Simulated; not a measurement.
The system is BiClO.

```
Bi Cl O
1.0
     3.88551    0.00000    0.00000
     0.00000    3.88551    0.00000
     0.00000    0.00000    7.34890
Bi Cl O
2 2 2
Direct
  0.00000 0.50000 0.67096
  0.50000 0.00000 0.32904
  0.50000 0.00000 0.85280
  0.00000 0.50000 0.14720
  0.50000 0.50000 0.50000
  0.00000 0.00000 0.50000
```

Base run:

```yaml
Program: an electronic-structure code
Functional: PBE
Potentials_or_basis: built-in PAW
Cutoff: "420 eV (not typed: the program's choice for these potentials)"
k_mesh: 7 × 7 × 4
Occupations: fermi-dirac, width 0.05 eV
Spin: no spin polarisation
```

Its results: band gap on the k mesh 2.64 eV, indirect (least direct gap 3.02 eV); pressure 4.2 GPa; largest force 0.337 eV/Å.

Question: The run is repeated on the same cell with these changes: functional from PBE to LDA. What comes out?

Answer: Band gap on the k mesh 2.49 eV, indirect (least direct gap 2.85 eV); pressure -3.1 GPa; largest force 0.120 eV/Å.

LDA binds more tightly than PBE, so the same cell stands under less pressure.

Caveats: spin-orbit coupling is left out, which as a rule narrows the gap of such compounds by several tenths of an eV; the PAW data sets come from PBE, with cores solved anew for the run's functional, which leaves a small shift of forces and pressure (some runs).

Wall-clock times with 6 atoms in the input: PBE band structure, 11 s on 2 threads of Arm Neoverse V2; LDA band structure, 22 s on 2 threads of Intel Xeon at 2.5 GHz (Skylake/Cascade Lake). The times give a sense of scale, and aren't a controlled comparison. The hosts were shared, and the program was a development build.
